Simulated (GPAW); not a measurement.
Input of a GPAW 26.7.0 run:

File run.py:

```python
from ase.filters import FrechetCellFilter
from ase.io import read, write
from ase.optimize import LBFGS
from gpaw import GPAW, PW

atoms = read('POSCAR')

calc = GPAW(mode=PW(800),
            xc='RPBE',
            kpts={'size': (8, 8, 8), 'gamma': True},
            occupations={'name': 'fermi-dirac', 'width': 0.05},
            nbands=11,
            convergence={'density': 1e-05, 'forces': 0.0001},
            maxiter=150,
            txt='gpaw.txt')
atoms.calc = calc
opt = LBFGS(FrechetCellFilter(atoms), trajectory='relax.traj', logfile='-')
done = opt.run(fmax=0.02, steps=60)
calc.write('gs.gpw')
write('result.traj', atoms)
print('Converged:', done)
print('Cell:', atoms.cell.cellpar().round(4))
print('Volume:', round(atoms.get_volume(), 4))
print(atoms.get_scaled_positions().round(5))
```

POSCAR

```
BeTe
1.0
    0.0000000000      2.7700000000      2.7700000000
    2.7700000000      0.0000000000      2.7700000000
    2.7700000000      2.7700000000      0.0000000000
Te Be
1 1
Direct
    0.7500000000      0.7500000000      0.7500000000
    0.0000000000      0.0000000000      0.0000000000
```

Potentials or basis: the program's PAW data sets (release 1.2.1) made for this functional, pw.

The run is started by

```sh
$ OMP_NUM_THREADS=1 python run.py
```

(1) Predict the relaxed volume.

(2) Estimate the relaxed cell.

(3) What does it give for the band gap on the k mesh?

Results:

(1) 23.39 Å³/atom.

(2) a = 4.045 Å, b = 4.045 Å, c = 4.045 Å, α = 60.00°, β = 60.00°, γ = 60.00°.

(3) 2.19 eV, indirect (least direct gap 3.59 eV).

Caveat: the real-space grid changes only in steps as the cell moves; spin-orbit coupling is left out, which moves the levels of the heavy elements; the volume moved by +10 % from the deposited cell, more than functionals usually miss.

Timing: the RPBE cell relaxation behind this (2 atoms in its input) needed 1.8 min of wall time on one thread of AMD EPYC 7571. The host was shared with other jobs.
